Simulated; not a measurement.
The system is YB2.

```xyz
3
Lattice="3.3042 0.0000 0.0000 -1.6521 2.8615 0.0000 0.0000 0.0000 3.8465" Properties=species:S:1:pos:R:3 pbc="T T T"
Y     0.0000    0.0000    0.0000
B     1.6521    0.9538    1.9232
B     0.0000    1.9077    1.9232
```

```yaml
Program: an electronic-structure code
Task: single point
Functional: PBE
Potentials_or_basis: built-in PAW
Cutoff: "420 eV (not typed: the program's choice for these potentials)"
k_mesh: 9 × 9 × 7
Occupations: fermi-dirac, width 0.05 eV
Spin: no spin polarisation
```

On this cell: pressure -0.4 GPa; largest force under 0.003 eV/Å; band gap on the k mesh none (metal or under the smearing width).

The same run follows on a disturbed copy (atoms moved at random, drawn with an rms of 0.05 Å):

```xyz
3
Lattice="3.3042 0.0000 0.0000 -1.6521 2.8615 0.0000 0.0000 0.0000 3.8465" Properties=species:S:1:pos:R:3 pbc="T T T"
Y    -0.0104    0.0026    0.0145
B     1.6534    0.9892    1.8797
B     0.0119    1.8828    1.9039
```

Task: What does the disturbed cell give?

Result: The energy (extrapolated to zero smearing) moves by +8.8 meV/atom; pressure -0.1 GPa; largest force 0.569 eV/Å; band gap on the k mesh none (metal or under the smearing width).

Forces in eV/Å, atoms in the order of the input:
```
Y    0.130  0.023 -0.388
B    0.027 -0.440  0.360
B   -0.157  0.416  0.027
```

Stress tensor (GPa, compression positive):
```
-2.37  0.22 -0.12
 0.22  1.06 -0.06
-0.12 -0.06  1.14
```

Timing: of two timed runs behind this (PBE single point; inputs of 3 atoms), the shorter took 1.3 s of wall time and the longer 8 s, on 2 threads of Intel Xeon at 2.7 GHz. Launch command: `dft run input.yaml --threads 2 --pin off --max-ram 5120MiB --backend cpu --events-out ev --progress --plain --runs-dir out`. The hosts were shared, so the times are rough. The program was a development build.
